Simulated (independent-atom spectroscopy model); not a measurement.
Line intensities are computed for a thin foil, without absorption or detector efficiency. Only a fixed set of main lines is modelled (Kα, Kβ; from Sc Lℓ, Lη, Lα, Lβ1-4,6,15, Lγ1-3; from Gd Mα and Mβ, which are rough), and Siegbahn partners within 80 eV are merged at their weighted mean. Lines under 0.5 % are left out. Conditions: 100 keV beam, spectrum up to 20 keV.

Question: Which composition gives this spectrum?

```
energy (keV)  relative intensity
       0.525                61.3
       1.204                 3.9
       1.245                 1.5
       1.379                88.2
       1.419                37.7
       1.490                 5.2
       4.121                 3.9
       4.529                 1.2
       4.649               100.0
       5.042                44.0
       5.062                 6.7
       5.143                10.3
       5.212                0.89
       5.384                16.3
       5.792                 7.4
       6.069                 4.0
      11.208                55.7
      12.494                 8.4
```

In this model the signal per atom, relative to the largest, is 0.522 for the peak at 0.525, 1.00 for the peak at 1.379, 0.851 for the peak at 4.649.

A. La₂SeO
B. La₂Se₂O
C. La₄Se₃O₄
D. La₂SeO₂

Answer: C. Assignments: 0.525 O Kα1,2, 1.204 Se Lℓ, 1.245 Se Lη, 1.379 Se Lα1,2, 1.419 Se Lβ1, 1.490 Se Lβ3,4, 4.121 La Lℓ, 4.529 La Lη, 4.649 La Lα1,2, 5.042 La Lβ1, 5.062 La Lβ4, 5.143 La Lβ3, 5.212 La Lβ6, 5.384 La Lβ2,15, 5.792 La Lγ1, 6.069 La Lγ2,3, 11.208 Se Kα1,2, 12.494 Se Kβ1,3. Intensity over signal per atom gives O 61.3/0.522 ≈ 120, Se 88.2/1.00 ≈ 88, La 100.0/0.851 ≈ 120, in the ratio 4 : 3 : 4.
